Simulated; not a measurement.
Al2O3:

```
Al O
1.0
     2.39880    1.38495    4.46271
    -2.39880    1.38495    4.46271
     0.00000   -2.76990    4.46271
Al O
4 6
Direct
  0.69320 0.69320 0.69320
  0.30680 0.30680 0.30680
  0.50000 0.50000 0.50000
  0.00000 0.00000 0.00000
  0.10797 0.39604 0.72036
  0.27964 0.89203 0.60396
  0.60396 0.27964 0.89203
  0.39604 0.72036 0.10797
  0.72036 0.10797 0.39604
  0.89203 0.60396 0.27964
```

Measurements of this composition are mostly on another form, of space group No. 167.

Base run:

| Quantity | Value |
| --- | --- |
| Program | unnamed code |
| Functional | BLYP |
| Potentials or basis | built-in PAW |
| Cutoff | 420 eV |
| Density cutoff | 1680 eV |
| k mesh | 7 × 7 × 7 |
| Occupations | fermi-dirac, width 0.05 eV |
| Spin | no spin polarisation |

Its results: band gap on the k mesh 6.30 eV, indirect (least direct gap 6.32 eV); pressure 11.6 GPa; largest force 0.230 eV/Å.

Task: The run is repeated on the same cell with these changes: functional from BLYP to LDA. What comes out?

Result: Band gap on the k mesh 5.98 eV, indirect (least direct gap 6.00 eV); pressure -3.9 GPa; largest force 0.070 eV/Å.

LDA binds more tightly than BLYP, so the same cell stands under less pressure.

Caveats: the PAW data sets come from PBE, with cores solved anew for the run's functional, which leaves a small shift of forces and pressure; the potentials were made for another functional, which shifts forces and pressure (some runs).

Not every run made on this cell is shown here.

Wall time of the runs with 10 atoms in the input: LDA band structure, 5.3 s; BLYP band structure, 7.6 s. They ran on 4 threads of Arm Neoverse V2. Launch command: `dft run input.yaml --threads 4 --pin off --max-ram 11264MiB --backend cpu --events-out ev --progress --plain --runs-dir out`. This isn't a like-for-like benchmark. The hosts were shared, and the program was a development build.
